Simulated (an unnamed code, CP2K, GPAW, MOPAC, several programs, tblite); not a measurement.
What each method gives for SrGaSnH (P3m1)

A 4-atom cell of SrGaSnH (P3m1) from a materials database, relaxed with r2SCAN in the unnamed code, was computed with several methods. It is trigonal, P3m1 (No. 156); conventional cell a = 4.449 Å, c = 5.150 Å, 22.07 Å³ an atom. Sr has 3 H at 2.59 Å; Ga has 1 H at 1.71 Å and 3 Sn at 2.67 Å; Sn has 3 Ga at 2.67 Å; H has 1 Ga at 1.71 Å and 3 Sr at 2.59 Å. Spin-unpolarised throughout; all numbers are computed.

```cif
data_structure
_symmetry_space_group_name_H-M 'P3m1'
_symmetry_Int_Tables_number 156
_cell_length_a 4.4493
_cell_length_b 4.4493
_cell_length_c 5.1496
_cell_angle_alpha 90.000
_cell_angle_beta 90.000
_cell_angle_gamma 120.000
_cell_volume 88.28
loop_
_atom_site_label
_atom_site_type_symbol
_atom_site_symmetry_multiplicity
_atom_site_Wyckoff_symbol
_atom_site_fract_x
_atom_site_fract_y
_atom_site_fract_z
_atom_site_occupancy
Sr1 Sr 1 a 0.00000 0.00000 0.00210 1
Ga1 Ga 1 c 0.66667 0.33333 0.59967 1
Sn1 Sn 1 b 0.33333 0.66667 0.45513 1
H1 H 1 c 0.66667 0.33333 0.93241 1
```

Gaps and times are for a single point on this cell; volume and bulk modulus come from each method's own relaxation or energy curve at fixed shape, which is too stiff where a cell has free coordinates or axes. Times are rough, from shared hosts (Arm Neoverse V2), and each method has its own mesh and cell size. A double dagger marks a value from a curve with shape and coordinates held. PM7 (MOPAC) and GFN1-xTB (tblite): levels, charges or heat of formation failed a check of plausibility, so no values are given. A star marks a curve whose lowest point is an end point. PM6 (MOPAC), PM7 (MOPAC), GFN1-xTB (tblite) treat a cluster of cells at its zone centre, which samples few k points: where these miss a band edge, the gap comes out too large for that reason alone. Gaps from k meshes are read at a limited set of points (mesh, symmetry points, PBE's band edges), so each method's own least gap may be somewhat smaller. xTB and the PM methods were fitted mostly to molecules, and can miss a solid's gap by electronvolts. Minimal bases can be far off for gaps. GLLB-SC's gap includes the derivative discontinuity. d marks a direct gap, i an indirect one (no mark: not told apart), a dash a value that wasn't computed or didn't pass its checks.

| method | kind | gap (eV) | own volume (Å³/atom) | bulk modulus (GPa) | atoms computed | processor time |
| --- | --- | --- | --- | --- | --- | --- |
| light PBE (260 eV and a coarse mesh) | light plane-wave | 0.44 i | – | – | 4 | 2.3 s |
| PM6 (MOPAC) | semi-empirical | 3.77 | – | – | 72 | – |
| PM7 (MOPAC) | semi-empirical | – | – | – | 72 | – |
| GFN1-xTB (tblite) | tight binding | – | – | – | 72 | – |
| PBE | semilocal | 0.46 i | 22.51 | 44‡ | 4 | 11 s |
| PBE/SZV (CP2K) | small basis | 0.04 i | 24.31*‡ | 44*‡ | 4 | – |
| r2SCAN | semilocal | 0.76 i | 22.07 | 50‡ | 4 | 23 s |
| PBE/DZVP (CP2K) | small basis | 0.41 i | 22.87‡ | 44‡ | 4 | – |
| GLLB-SC (GPAW) | model potential | 0.89 | – | – | 4 | – |
| PBE/single zeta (GPAW) | small basis | 0.68 d | – | – | 4 | – |

Against r2SCAN (0.76 eV) and with closed or daggered gaps left aside, the nearest gap at the points sampled is that of PBE/single zeta (GPAW) (-0.08 eV) and the farthest that of PM6 (MOPAC) (+3.01 eV). r2SCAN is only a yardstick of convenience: semilocal gaps usually lie below measured ones, which GLLB-SC and hybrids aim to mend.

Volumes against r2SCAN's: PBE +2.0 %.

Runs without a result: GFN2-xTB (tblite) (single point).

No spin-orbit coupling is included; it can move band edges with weight on the heavy atoms by tenths of an eV.
